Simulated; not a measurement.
## TiGeSb: enthalpy against pressure

TiGeSb, P4/nmm, a = 3.674 Å, c = 8.146 Å. The structure is a COD entry; whether it is the stable form wasn't checked. The program: PBEsol, PAW, 420 eV, Γ-centred 10×10×6 mesh on 6 atoms, Gaussian smearing 0.10 eV; no spin polarisation. Cell and atoms are relaxed at each pressure, and no other structure is tried, so the rows at high pressure may lie past a change of phase. y is the enthalpy over the state at zero pressure; there V0 = 18.329 Å³/atom. The pressures are the targets, met within 0.02 GPa.

```
P (GPa) y (eV/atom)
   -3.0      -0.3481
    0.0       0.0000
    3.0       0.3387
    8.0       0.8858
   15.0            ?
   30.0       3.1054
   60.0       5.8154
```

Problem. Fit y = c1 P + c2 P² + c3 P³ to the other rows, say what c1 and c2 mean, and predict the missing value.

Solution. Least squares on the rows shown. y = 0.11412 P − 0.00042072 P² + 2.2366×10⁻⁶ P³. Since dH/dP = V, c1 is V0: 0.11412 eV/GPa × 160.2 = 18.282 Å³ against 18.329; c2 = −V0/(2B0) gives B0 = 136 GPa, where a Birch–Murnaghan fit to the volumes of the same runs (not shown) gives 111 GPa: a cubic over this range folds the higher terms into c2. At P = 15.0 the fit asked for gives 1.6247 eV/atom. The run gave 1.6212 eV/atom, so the fit is 0.0035 eV/atom too high, 0.057 % of the span of the series, against an rms of 0.0011 eV/atom on the fitted rows. With a term in P⁴ added, a fit to the same known rows predicts 1.6202 eV/atom, so most of the miss is curvature that the known rows already hold.

Timing: 7 of the runs behind this (inputs of 6 atoms) needed 1.9 to 3.3 min of wall time each (median 2.7 min), on one thread of Arm Neoverse V1 or Arm Neoverse V2. Among them: PBEsol cell relaxation, 3.3 min. Launch command: `dft run input.yaml --threads 1 --pin off --max-ram 2560MiB --backend cpu --events-out ev --progress --plain --runs-dir out`. The hosts were shared, so the times are rough. The program was a development build.
